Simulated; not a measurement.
input.yaml for SrZn2Ge2

```yaml
crystal:
  lattice:
    - [-2.1949245787, 2.1949245787, 5.2624946394]
    - [2.1949245787, -2.1949245787, 5.2624946394]
    - [2.1949245787, 2.1949245787, -5.2624946394]
  atoms:
    - { symbol: Sr, position: [0.0, 0.0, 0.0], spin: 5.0 }
    - { symbol: Zn, position: [0.25, 0.75, 0.5] }
    - { symbol: Zn, position: [0.75, 0.25, 0.5] }
    - { symbol: Ge, position: [0.62041473, 0.62041473, 0.0] }
    - { symbol: Ge, position: [0.37958527, 0.37958527, 0.0] }
basis:
  ecutwfc: 420
  ecutrho_ratio: 3
kpoints:
  mp_grid: { grid: [2, 2, 2], shift: [0.74, 0.28, 0.94] }
hamiltonian:
  xc: pbe
scf:
  occupations: { method: gaussian, width: 0.1 }
  lower_state_search: "off"
output:
  forces: true
  stress: true
  eigenvalues: true
  populations: true
magnetization:
  spin_polarized: true
  magnetic_field: 300
```

Command:

```bash
dft run input.yaml --threads 1 --pin off --max-ram 1331MiB --backend cpu --events-out ev --progress --plain --runs-dir out
```

Output, shortened (HF is the Harris–Foulkes energy, dr2 the density residual in eV):

```text
Warning: basis.ecutrho_ratio = 3 (ecutrho = 1260 eV) is below the records' recommended 1680 eV
Warning: crystal.symmetry: narrowed to the stabiliser of the k-point mesh — unitary ops 16 → 2; excluded 14 operations that carry the 2×2×2 mesh (shift [0.74, 0.28, 0.94]) neither onto itself nor onto its reverse (the run samples exactly the mesh kpoints.mp_grid names, as under crystal.symmetry.detect: false, and its converged state has the mesh's symmetry, not the crystal's …
Pseudopotential: Sr, paw, valence charge 10, recommended cutoff 420 eV (normal)
Pseudopotential: Zn, paw, valence charge 12, recommended cutoff 420 eV (normal)
Pseudopotential: Ge, paw, valence charge 14, recommended cutoff 420 eV (normal)
Crystal: 5 atoms, lattice volume = 101.412 Å³
Basis set: ecut = 420 eV, 1993 PW (Γ), exchange–correlation on 80×80×80 points (8 copies of the dense FFT grid, shifted against one another)
Bands: 41, of which v1, the nominal top of the filled ones, is band 31 counted from 1 (30 counted from 0)
Symmetry: 2 space group operations
k-points: 8
Initial density: superposition of atomic densities
Starting moments: Σ|m| = 5 μB on 1 of 5 sites
Magnetic field: 300 T along the axis of the moments, on the spin alone (17.3651 meV per μB along it)
SCF iter   1: HF=-18771.908155 eV  Δρ=9.73e-2 (↑8.57e-2 ↓9.73e-2) dr2=7.65e0  dr2_m=6.43e0  M=0.253 μB ∫|m|=0.666 μB
spin=Collinear: Kerker preconditioning applied to the charge; magnetization (m = ρ↑ − ρ↓) channel mixes plain (no charge-response kernel on spin).
SCF iter   2: HF=-18772.761074 eV  Δρ=6.58e-2 (↑5.58e-2 ↓6.58e-2) dr2=2.32e0  dr2_m=3.24e0  M=0.250 μB ∫|m|=0.482 μB
spin=Collinear: Resta preconditioning applied to the charge; magnetization (m = ρ↑ − ρ↓) channel mixes plain (no charge-response kernel on spin).
SCF iter   3: HF=-18773.236241 eV  Δρ=4.55e-2 (↑4.05e-2 ↓4.55e-2) dr2=7.11e-1  dr2_m=1.65e0  M=0.250 μB ∫|m|=0.366 μB
SCF iter   4: HF=-18773.516077 eV  Δρ=3.08e-2 (↑3.08e-2 ↓2.99e-2) dr2=2.26e-2  dr2_m=8.47e-1  M=0.230 μB ∫|m|=0.298 μB
   ...
SCF iter  16: F=-18774.049143 eV  HF=-18774.049143 eV  Δρ=4.24e-7 (↑2.83e-7 ↓4.24e-7) dr2=9.47e-11  dr2_m=7.38e-11  M=0.100 μB ∫|m|=0.104 μB
SCF iter  17: F=-18774.049143 eV  HF=-18774.049143 eV  Δρ=8.70e-8 (↑8.70e-8 ↓8.55e-8) dr2=1.94e-12  dr2_m=6.70e-12  M=0.100 μB ∫|m|=0.104 μB
SCF iter  18: F=-18774.049143 eV  HF=-18774.049143 eV  Δρ=1.80e-8 (↑1.80e-8 ↓1.27e-8) dr2=3.68e-13  dr2_m=1.11e-13  M=0.100 μB ∫|m|=0.104 μB
SCF 1 converged in 18 iterations: F = -18774.049143 eV  dr2 = 3.68e-13
SCF converged after 18 iterations
Magnetization: 0.1004 μB (31.0502 up, 30.9498 down)
Absolute magnetization: 0.1048 μB (∫|ρ↑−ρ↓|, with the PAW one-centre terms)
Per-site moments (μB) at R_I (Å): [(0.0114, 1.3830), (0.0086, 1.0659), (0.0086, 1.0659), (0.0086, 1.0455), (0.0086, 1.0455)]
Free energy (F): -18774.049143 eV
E sigma→0 (E₀):  -18774.043194 eV
Entropy (-TS):   -0.011898 eV (-2.380 meV/atom)
Fermi energy:    10.635253 eV
--- Forces (eV/Å), atoms counted from 1 ---
  atom   1  Sr     0.00000000     0.00000000     0.00000000
  atom   2  Zn     0.00611014     0.00567172    -0.05277397
  atom   3  Zn    -0.00611014    -0.00567172     0.05277397
  atom   4  Ge     0.02141141    -0.01840276     0.02842886
  atom   5  Ge    -0.02141141     0.01840276    -0.02842886
--- Stress (GPa, compression-positive) ---
        2.961726       0.757845      -0.063764
        0.757845       0.295334       0.060772
       -0.063764       0.060772       3.688662
  P = ⅓ Tr σ = 2.3152 GPa (23.152 kbar)
```

These settings were drawn at random to show what each does; none of the numbers is a converged property of the crystal. The starting moments weren't kept.

Of two timed runs behind this (PBE single point; inputs of 5 atoms), the shorter took 15 s of wall time and the longer 38 s, on one thread (processor not recorded). The program was a development build.
